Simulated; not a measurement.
TcB2:

```
CELL_PARAMETERS angstrom
2.89072 0.00000 0.00000
-1.44536 2.50344 0.00000
0.00000 0.00000 7.43531
ATOMIC_POSITIONS crystal
Tc 0.66667 0.33333 0.75000
Tc 0.33333 0.66667 0.25000
B 0.33333 0.66667 0.54795
B 0.66667 0.33333 0.45205
B 0.66667 0.33333 0.04795
B 0.33333 0.66667 0.95205
```

The cell comes from a database or a generator and needn't be the stable form of this composition.

```yaml
Program: an electronic-structure code
Task: single point
Functional: PBE
Potentials_or_basis: built-in PAW earlier set
Cutoff: "500 eV (not typed: the program's choice for these potentials)"
k_mesh: 11 × 11 × 4
Occupations: fermi-dirac, width 0.05 eV
Spin: no spin polarisation
```

On this cell: pressure 2.3 GPa; largest force 0.009 eV/Å; band gap on the k mesh none (metal or under the smearing width).

The same run follows on a disturbed copy (atoms moved at random, drawn with an rms of 0.05 Å):

```
Tc B
1.0
     2.89072    0.00000    0.00000
    -1.44536    2.50344    0.00000
     0.00000    0.00000    7.43531
Tc B
2 4
Direct
  0.66314 0.33045 0.74445
  0.33585 0.67369 0.25328
  0.32523 0.66829 0.54381
  0.68178 0.33759 0.45477
  0.66224 0.33924 0.04942
  0.31340 0.66550 0.95432
```

Problem. What does the disturbed cell give?

Solution. The energy (extrapolated to zero smearing) moves by +16.0 meV/atom; pressure 3.2 GPa; largest force 1.395 eV/Å; band gap on the k mesh none (metal or under the smearing width).

Forces on the atoms (eV/Å):
```
Tc  -0.314  0.159  1.350
Tc  -0.002 -0.120 -0.821
B    0.658  0.081  0.645
B   -0.739 -0.120 -0.605
B   -0.170 -0.147 -0.194
B    0.567  0.148 -0.375
```

Stress tensor (GPa, compression positive):
```
 2.36  2.08 -0.03
 2.08  1.81  0.09
-0.03  0.09  5.48
```

Of two timed runs behind this (PBE single point; inputs of 6 atoms), the shorter took 1.4 s of wall time and the longer 10 s, on 2 threads of Intel Xeon Platinum 8581C (Emerald Rapids). Launch command: `dft run input.yaml --threads 2 --pin off --max-ram 5120MiB --backend cpu --events-out ev --progress --plain --runs-dir out`. The hosts were shared with other jobs. The program was a development build.
